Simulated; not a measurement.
# CsFeS2: the cost of one run

Method: DFT, PBE+U, plane waves, PAW.

### Step 1. The system as given

The structure is orthorhombic, space group Immm (No. 71). The conventional cell has a = 5.420 Å, b = 7.130 Å, c = 11.920 Å, α = 90.00°, β = 90.00°, γ = 90.00°. Cs (site symmetry mm2) is surrounded by 8 S at 3.44 to 3.85 Å. Around Fe (site symmetry 2mm) lie 4 S at 2.18 to 2.28 Å. S (site symmetry m2m) has 2 Fe at 2.18 Å as nearest neighbours. Around S (site symmetry mm2) lie 2 Fe at 2.28 Å.

As a file:

```
CELL_PARAMETERS angstrom
-2.71000 3.56500 5.96000
2.71000 -3.56500 5.96000
2.71000 3.56500 -5.96000
ATOMIC_POSITIONS crystal
Cs 0.32900 0.32900 0.00000
Cs 0.67100 0.67100 0.00000
Fe 0.00000 0.75800 0.75800
Fe 0.00000 0.24200 0.24200
S 0.75600 0.00000 0.75600
S 0.24400 0.00000 0.24400
S 0.15100 0.65100 0.50000
S 0.84900 0.34900 0.50000
```

### Step 2. Start: parallel

The input, input.yaml:

```yaml
crystal:
  lattice:
    - [-2.71, 3.565, 5.96]
    - [2.71, -3.565, 5.96]
    - [2.71, 3.565, -5.96]
  atoms:
    - { symbol: Cs, position: [0.329, 0.329, 0.0] }
    - { symbol: Cs, position: [0.671, 0.671, 0.0] }
    - { symbol: Fe, position: [0.0, 0.758, 0.758], spin: 4.0 }
    - { symbol: Fe, position: [0.0, 0.242, 0.242], spin: 4.0 }
    - { symbol: S, position: [0.756, 0.0, 0.756] }
    - { symbol: S, position: [0.244, 0.0, 0.244] }
    - { symbol: S, position: [0.151, 0.651, 0.5] }
    - { symbol: S, position: [0.849, 0.349, 0.5] }
  symmetry: { tolerance: 0.0003 }
hamiltonian:
  xc: pbe
  pseudopotentials: { kind: paw }
  hubbard: { sites: [{ species: Fe, l: d, u_eff: 4.0 }] }
basis:
  ecutwfc: 420
magnetization:
  spin_polarized: true
scf:
  occupations: { method: fermi_dirac, width: 0.05 }
kpoints:
  mp_grid: { grid: [5, 5, 5], shift: [0, 0, 0] }
output:
  forces: true
  stress: true
  eigenvalues: true
```

On the command line:

```
$ dft run input.yaml --threads 2 --pin off --max-ram 5120MiB --backend cpu --events-out ev --progress --plain --runs-dir out
```

**Question.** How long does this run take on 2 threads of Intel Xeon 6975P-C (Granite Rapids), shared host, and how much memory does it need?

About 4 min, with a peak of 2.2 GiB.
